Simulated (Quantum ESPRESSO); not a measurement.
# NbW (Cmmm) in Quantum ESPRESSO: phonons with PBE

Aim: the phonons of NbW with PBE.

Program: Quantum ESPRESSO 7.5. These are calculated values, not measurements. Logs are shortened: lines on timing, memory, paths and dates and some standing lists are left out, and cuts for length are marked.

## 1. The structure

The structure is orthorhombic, space group Cmmm (No. 65). Conventional cell: a = 3.235 Å, b = 4.547 Å, c = 4.598 Å, α = 90.00°, β = 90.00°, γ = 90.00°. W (site symmetry mmm) is surrounded by 4 W at 2.79 Å and 4 Nb at 2.81 Å. Nb (site symmetry mmm) has 4 Nb at 2.79 Å and 4 W at 2.81 Å as nearest neighbours.

The cell comes from a database or a generator and needn't be the stable form of this composition.

## 2. Phonons, PBE

pw.in

```
&CONTROL
  calculation = 'scf'
  prefix = 'pwscf'
  outdir = './tmp'
  pseudo_dir = './pseudo'
  tprnfor = .true.
  tstress = .true.
  disk_io = 'low'
/
&SYSTEM
  ibrav = 0
  celldm(1) = 8
  nat = 2
  ntyp = 2
  ecutwfc = 70
  nbnd = 21
  occupations = 'smearing'
  smearing = 'mp'
  degauss = 0.00999582
/
&ELECTRONS
  conv_thr = 4d-10
  electron_maxstep = 120
  mixing_beta = 0.5
/
ATOMIC_SPECIES
W    183.8400 74_W_14_2.3_2.5_pbe_n_v1.0.upf
Nb    92.9064 41_Nb_13_1.5_1.7_pbe_n_v1.0.upf
CELL_PARAMETERS alat
  0.3820622885574  -0.5370665091851   0.0000000000000
  0.3820622885574   0.5370665091851   0.0000000000000
  0.0000000000000   0.0000000000000   1.0862369375169
ATOMIC_POSITIONS crystal
W      0.5000000000    0.5000000000    0.5000000000
Nb     0.0000000000    0.0000000000    0.0000000000
K_POINTS automatic
10 10 6 0 0 0
```

relax.in

```
&CONTROL
  calculation = 'vc-relax'
  prefix = 'pwscf'
  outdir = './tmp'
  pseudo_dir = './pseudo'
  tprnfor = .true.
  tstress = .true.
  disk_io = 'low'
  nstep = 40
  forc_conv_thr = 0.0001
  etot_conv_thr = 1d-06
/
&SYSTEM
  ibrav = 0
  celldm(1) = 8
  nat = 2
  ntyp = 2
  ecutwfc = 70
  nbnd = 21
  occupations = 'smearing'
  smearing = 'mp'
  degauss = 0.00999582
/
&ELECTRONS
  conv_thr = 4d-10
  electron_maxstep = 120
  mixing_beta = 0.5
/
&IONS
  ion_dynamics = 'bfgs'
/
&CELL
  cell_dynamics = 'bfgs'
  press = 0
  press_conv_thr = 0.2
/
ATOMIC_SPECIES
W    183.8400 74_W_14_2.3_2.5_pbe_n_v1.0.upf
Nb    92.9064 41_Nb_13_1.5_1.7_pbe_n_v1.0.upf
CELL_PARAMETERS alat
  0.3820622885574  -0.5370665091851   0.0000000000000
  0.3820622885574   0.5370665091851   0.0000000000000
  0.0000000000000   0.0000000000000   1.0862369375169
ATOMIC_POSITIONS crystal
W      0.5000000000    0.5000000000    0.5000000000
Nb     0.0000000000    0.0000000000    0.0000000000
K_POINTS automatic
10 10 6 0 0 0
```

scf2.in

```
&CONTROL
  calculation = 'scf'
  prefix = 'pwscf'
  outdir = './tmp'
  pseudo_dir = './pseudo'
  tprnfor = .true.
  tstress = .true.
  disk_io = 'low'
/
&SYSTEM
  ibrav = 0
  celldm(1) = 8
  nat = 2
  ntyp = 2
  ecutwfc = 70
  nbnd = 21
  occupations = 'smearing'
  smearing = 'mp'
  degauss = 0.00999582
/
&ELECTRONS
  conv_thr = 1d-13
  electron_maxstep = 120
  mixing_beta = 0.5
  startingpot = 'file'
  startingwfc = 'file'
/
ATOMIC_SPECIES
W    183.8400 74_W_14_2.3_2.5_pbe_n_v1.0.upf
Nb    92.9064 41_Nb_13_1.5_1.7_pbe_n_v1.0.upf
CELL_PARAMETERS alat
  0.3815202585311  -0.5373030647235   0.0000000000000
  0.3815202585311   0.5373030647235   0.0000000000000
  0.0000000000000   0.0000000000000   1.0899582743808
ATOMIC_POSITIONS crystal
W      0.5000000000    0.5000000000    0.5000000000
Nb     0.0000000000    0.0000000000    0.0000000000
K_POINTS automatic
10 10 6 0 0 0
```

ph.in

```
phonons of NbW
&INPUTPH
  prefix = 'pwscf'
  outdir = './tmp'
  tr2_ph = 1d-18
  fildyn = 'dyn'
  niter_ph = 90
  alpha_mix(1) = 0.4
/
0.0000000000 0.0000000000 0.0000000000
```

dynmat.in

```
&INPUT
  fildyn = 'dyn'
  asr = 'crystal'
  filout = 'dynmat.disp'
  fileig = 'dynmat.eig'
/
```

Potentials or basis: SPMS 1.0 PBE.

The run is started by

```
$ OMP_NUM_THREADS=1 pw.x -in pw.in > pw.out
$ OMP_NUM_THREADS=1 pw.x -in relax.in > relax.out
$ OMP_NUM_THREADS=1 pw.x -in scf2.in > scf2.out
$ OMP_NUM_THREADS=1 ph.x -in ph.in > ph.out
$ OMP_NUM_THREADS=1 dynmat.x -in dynmat.in > dynmat.out
```

pw.out:

```text
This program is part of the open-source Quantum ESPRESSO suite
     for quantum simulation of materials; please cite
[... 9 lines left out ...]
     --------------------
     sticks:   dense  smooth     PW     G-vecs:    dense   smooth      PW
     Sum         583     583    181                18001    18001    3227

     Using Slab Decomposition

     bravais-lattice index     =            0
     lattice parameter (alat)  =       8.0000  a.u.
     unit-cell volume          =     228.2374 (a.u.)^3
     number of atoms/cell      =            2
     number of atomic types    =            2
     number of electrons       =        27.00
     number of Kohn-Sham states=           21
     kinetic-energy cutoff     =      70.0000  Ry
     charge density cutoff     =     280.0000  Ry
     scf convergence threshold =      4.0E-10
     mixing beta               =       0.5000
     number of iterations used =            8  plain     mixing
     Exchange-correlation= PBE
                           (   1   4   3   4   0   0   0)

     celldm(1)=   8.000000  celldm(2)=   0.000000  celldm(3)=   0.000000
     celldm(4)=   0.000000  celldm(5)=   0.000000  celldm(6)=   0.000000

     crystal axes: (cart. coord. in units of alat)
               a(1) = (   0.382062  -0.537067   0.000000 )
               a(2) = (   0.382062   0.537067   0.000000 )
               a(3) = (   0.000000   0.000000   1.086237 )

     reciprocal axes: (cart. coord. in units 2 pi/alat)
               b(1) = (  1.308687 -0.930983  0.000000 )
               b(2) = (  1.308687  0.930983 -0.000000 )
               b(3) = ( -0.000000  0.000000  0.920609 )

     PseudoPot. # 1 for W  read from file:
     74_W_14_2.3_2.5_pbe_n_v1.0.upf
     Pseudo is Norm-conserving + core correction, Zval = 14.0
     Generated using ONCVPSP code by D. R. Hamann
     Using radial grid of 1408 points,  8 beta functions with:
                l(1) =   0
                l(2) =   0
                l(3) =   1
                l(4) =   1
                l(5) =   2
                l(6) =   2
                l(7) =   3
                l(8) =   3

     PseudoPot. # 2 for Nb read from file:
     41_Nb_13_1.5_1.7_pbe_n_v1.0.upf
     Pseudo is Norm-conserving + core correction, Zval = 13.0
     Generated using ONCVPSP code by D. R. Hamann
     Using radial grid of 1680 points,  6 beta functions with:
                l(1) =   0
                l(2) =   0
                l(3) =   1
                l(4) =   1
                l(5) =   2
                l(6) =   2

     atomic species   valence    mass     pseudopotential
     W                14.00   183.84000     W ( 1.00)
     Nb               13.00    92.90640     Nb( 1.00)

      8 Sym. Ops., with inversion, found

   Cartesian axes

     site n.     atom                  positions (alat units)
         1        W      tau(   1) = (   0.3820623   0.0000000   0.5431185  )
         2        Nb     tau(   2) = (   0.0000000   0.0000000   0.0000000  )

     number of k points=   124  Methfessel-Paxton smearing, width (Ry)=  0.0100

     Number of k-points >= 100: set verbosity='high' to print them.

     Dense  grid:    18001 G-vectors     FFT dimensions: (  30,  30,  48)

     Initial potential from superposition of free atoms

     starting charge      26.9972, renormalised to      27.0000
     Starting wfcs are   20 randomized atomic wfcs +    1 random wfcs

     Self-consistent Calculation

     iteration #  1     ecut=    70.00 Ry     beta= 0.50
     Davidson diagonalization with overlap
     ethr =  1.00E-02,  avg # of iterations =  3.1

     Threshold (ethr) on eigenvalues was too large:
     Diagonalizing with lowered threshold

     Davidson diagonalization with overlap
     ethr =  9.40E-04,  avg # of iterations =  1.0

     total energy              =    -276.78976273 Ry
     estimated scf accuracy    <       0.25898707 Ry

     iteration #  2     ecut=    70.00 Ry     beta= 0.50
     Davidson diagonalization with overlap
     ethr =  9.59E-04,  avg # of iterations =  2.2

     total energy              =    -276.72842747 Ry
     estimated scf accuracy    <       1.19564096 Ry

     iteration #  3     ecut=    70.00 Ry     beta= 0.50
     Davidson diagonalization with overlap
     ethr =  9.59E-04,  avg # of iterations =  1.9

     total energy              =    -276.88481564 Ry
     estimated scf accuracy    <       0.02309716 Ry

     iteration #  4     ecut=    70.00 Ry     beta= 0.50
     Davidson diagonalization with overlap
     ethr =  8.55E-05,  avg # of iterations =  1.4

     total energy              =    -276.88714036 Ry
     estimated scf accuracy    <       0.00053785 Ry

     iteration #  5     ecut=    70.00 Ry     beta= 0.50
     Davidson diagonalization with overlap
     ethr =  1.99E-06,  avg # of iterations =  3.8

     total energy              =    -276.88718597 Ry
     estimated scf accuracy    <       0.00002518 Ry

     iteration #  6     ecut=    70.00 Ry     beta= 0.50
     Davidson diagonalization with overlap
     ethr =  9.32E-08,  avg # of iterations =  1.6

     total energy              =    -276.88718834 Ry
     estimated scf accuracy    <       0.00000169 Ry

     iteration #  7     ecut=    70.00 Ry     beta= 0.50
     Davidson diagonalization with overlap
     ethr =  6.27E-09,  avg # of iterations =  2.0

     total energy              =    -276.88718861 Ry
     estimated scf accuracy    <       0.00000008 Ry

     iteration #  8     ecut=    70.00 Ry     beta= 0.50
     Davidson diagonalization with overlap
     ethr =  3.00E-10,  avg # of iterations =  2.0

     total energy              =    -276.88718862 Ry
     estimated scf accuracy    <          3.7E-09 Ry

     iteration #  9     ecut=    70.00 Ry     beta= 0.50
     Davidson diagonalization with overlap
     ethr =  1.36E-11,  avg # of iterations =  2.0

     End of self-consistent calculation

     Number of k-points >= 100: set verbosity='high' to print the bands.

     the Fermi energy is    19.6466 ev

!    total energy              =    -276.88718863 Ry
     estimated scf accuracy    <          1.5E-10 Ry
     smearing contrib. (-TS)   =       0.00001724 Ry
     internal energy E=F+TS    =    -276.88720586 Ry

     The total energy is F=E-TS. E is the sum of the following terms:
     one-electron contribution =     -33.58495172 Ry
     hartree contribution      =      32.52203154 Ry
     xc contribution           =     -58.64832024 Ry
     ewald contribution        =    -217.17596544 Ry

     convergence has been achieved in   9 iterations

     Forces acting on atoms (cartesian axes, Ry/au):

     atom    1 type  1   force =     0.00000000    0.00000000    0.00000000
     atom    2 type  2   force =     0.00000000    0.00000000    0.00000000

     Total force =     0.000000     Total SCF correction =     0.000000

     Computing stress (Cartesian axis) and pressure

          total   stress  (Ry/bohr**3)                   (kbar)     P=        5.65
   0.00000931  -0.00000000   0.00000000            1.37       -0.00        0.00
   0.00000000   0.00004322   0.00000000            0.00        6.36        0.00
   0.00000000   0.00000000   0.00006261            0.00        0.00        9.21

=------------------------------------------------------------------------------=
   JOB DONE.
=------------------------------------------------------------------------------=
```

Wall time 35 min (1 thread of Intel Xeon Platinum 8375C at 2.90GHz (Ice Lake), shared host); peak memory 0.15 GiB.

Results:

```
Free energy                            : -3767.2425 eV
Relaxed volume                         : 16.95 Å³/atom
Relaxed cell                           : a = 2.790 Å, b = 2.790 Å, c = 4.614 Å, α = 90.00°, β = 90.00°, γ = 109.25°
Space group after relaxing (to 0.05 Å) : Cmmm (No. 65)
Pressure after relaxing                : 0.0 GPa
Band gap on the k mesh                 : none (metal or under the smearing width)
Highest phonon frequency at Γ          : 222 cm⁻¹
```

Step by step:
| step | energy change (eV) | largest force (eV/Å) | pressure (GPa) | volume (Å³) |
| --- | --- | --- | --- | --- |
| 1 | 0.0000 | 0.0000 | 0.56 | 33.82 |
| 2 | -0.0002 | 0.0000 | -0.11 | 33.92 |
| 3 | -0.0003 | 0.0000 | -0.08 | 33.91 |
| 4 | -0.0003 | 0.0000 | -0.03 | 33.91 |
| 5 | -0.0003 | 0.0000 | 0.01 | 33.90 |
| 6 | -0.0003 | 0.0000 | 0.01 | 33.90 |
| 7 | -0.0003 | 0.0000 | 0.00 | 33.90 |

Final structure:
```
W Nb
1.0
     1.61513   -2.27463    0.00000
     1.61513    2.27463    0.00000
     0.00000    0.00000    4.61425
W Nb
1 1
Cartesian
  1.6151 0.0000 2.3071
  0.0000 0.0000 0.0000
```

Phonon frequencies in cm⁻¹ (negative: imaginary):
```csv
q point,frequencies
"(0.000, 0.000, 0.000)",-1 -1 0 166 181 222
```

Optical modes at Γ, degenerate ones joined:
```tsv
cm⁻¹	components	symmetry	active in
166	1	B3u	IR
181	1	B2u	IR
222	1	B1u	IR
```

Caveat: the mesh is thin for the phonons of a metal. The run has no spin-orbit coupling, so splittings on W are missing.
